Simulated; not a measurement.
**From band curvature to drive current**

Plane-wave DFT, PBE, scalar-relativistic PAW potentials, cutoff 420 eV, no spin-orbit coupling; no spin polarisation. Relaxed crystals whose conduction band edge is a single valley at Γ; masses by central differences along the Cartesian axes of the standard setting.

```tsv
crystal	gap (eV)	gap kind	m_x	m_y	m_z (mₑ)
InP (F-43m)	0.44	direct	0.039	0.039	0.039
ZnS (F-43m)	2.02	direct	0.168	0.168	0.168
ZnSe (F-43m)	1.15	direct	0.0906	0.0906	0.0906
Ga₂O₃ (C2/m)	2.01	indirect	0.22	0.231	0.211
Rb₂S (P6_3/mmc)	1.89	direct	0.275	0.275	0.276
```

Task: Take a film 5 nm thick, normal along z, current along x, at 300 K. Work out the injection velocity, the density-of-states capacitance and the confinement shift.

Result: For a non-degenerate gas v_T = √(2k_BT/πm_x) = 5.38×10⁶ cm/s ÷ √(m_x/mₑ); one valley with both spins has C_Q = e²√(m_x m_y)/πħ² = 66.9 μF/cm² × √(m_x m_y)/mₑ; hard walls lift the first subband by ħ²π²/(2m_z t²) = 376 meV nm² ÷ (t² m_z/mₑ).
```tsv
crystal	v_T (10⁷ cm/s)	C_Q (μF/cm²)	shift (meV)
InP (F-43m)	2.72	2.6	386
ZnS (F-43m)	1.31	11.2	90
ZnSe (F-43m)	1.79	6.1	166
Ga₂O₃ (C2/m)	1.15	15.1	71
Rb₂S (P6_3/mmc)	1.03	18.4	54
```

Task: With a gate oxide of 1 nm equivalent thickness (3.45 μF/cm²), which gives the most current per gate overdrive in the ballistic limit?

Result: The gate capacitance is the series value C_G = 1/(1/C_ox + 1/C_Q), and the current goes as C_G v_T: InP (F-43m) 1.00, ZnSe (F-43m) 0.97, ZnS (F-43m) 0.86, Ga₂O₃ (C2/m) 0.80, Rb₂S (P6_3/mmc) 0.74 (relative). For an isotropic mass C_G v_T peaks where C_Q = C_ox, at about 0.05 mₑ. This measure doesn't part those within 10 % of the top value: InP (F-43m), ZnSe (F-43m). C_Q is the degenerate value and v_T the non-degenerate one; at high drain bias only forward-going states fill, which halves C_Q, while degeneracy raises the velocity, so values within about 10 % of each other aren't ranked. Scattering and the charge centroid are left out, and so are side valleys, which confinement lifts less and can make the lowest. Compounds of alkali metals are ruled out in practice, since their ions drift in the gate field. Where the shift is over a third of the gap (InP (F-43m)) the band isn't parabolic that far up, so the true shift is smaller and the mass larger. Semilocal functionals give gaps too small and so, as a rule, masses too light.

Cost: about 11 core-minutes for the runs cited, on Arm Neoverse V1, Intel Xeon Platinum 8488C (Sapphire Rapids) (shared hosts).